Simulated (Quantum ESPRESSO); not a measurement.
The system is Te2Au.

```
Au Te
1.0
     3.59735   -2.20730    0.00000
     3.59735    2.20730    0.00000
    -0.00336    0.00000    5.07030
Au Te
1 2
Direct
  0.00000 0.00000 0.00000
  0.31065 0.31065 0.71167
  0.68935 0.68935 0.28833
```

| Property | Result |
| --- | --- |
| Program | Quantum ESPRESSO 7.5 |
| Task | single point |
| Functional | PBEsol |
| Potentials or basis | GBRV 1.5 PBEsol |
| Cutoff | 612 eV |
| Density cutoff | 4898 eV |
| k mesh | 7 × 7 × 5 |
| Occupations | fermi-dirac, width 0.05 eV |
| Spin | no spin polarisation |

On this cell: pressure -2.1 GPa; largest force 0.254 eV/Å; band gap on the k mesh none (metal or under the smearing width).

The same run follows on a disturbed copy (atoms moved at random, drawn with an rms of 0.05 Å):

```
Au Te
1.0
     3.59735   -2.20730    0.00000
     3.59735    2.20730    0.00000
    -0.00336    0.00000    5.07030
Au Te
1 2
Direct
  0.00752 0.00842 0.00588
  0.30793 0.31221 0.71215
  0.68630 0.69557 0.28575
```

Task: What changes?

Result: The energy (extrapolated to zero smearing) moves by +5.6 meV/atom; pressure -1.8 GPa; largest force 0.503 eV/Å; band gap on the k mesh none (metal or under the smearing width).

Forces in eV/Å, atoms in the order of the input:
```
Au  -0.380  0.046  0.012
Te   0.439 -0.015 -0.245
Te  -0.059 -0.031  0.233
```

Stress tensor (GPa, compression positive):
```
 0.42  0.02 -1.64
 0.02 -4.25 -0.05
-1.64 -0.05 -1.44
```

Of two timed runs behind this (PBEsol single point; inputs of 3 atoms), the shorter needed 88 s of wall time and the longer 2.4 min, on 2 MPI ranks of Arm Neoverse N1. Launch command of the longer: `OMP_NUM_THREADS=1 mpirun -n 2 pw.x -nk 2 -in pw.in > pw.out`. The hosts were shared, so the times are rough.
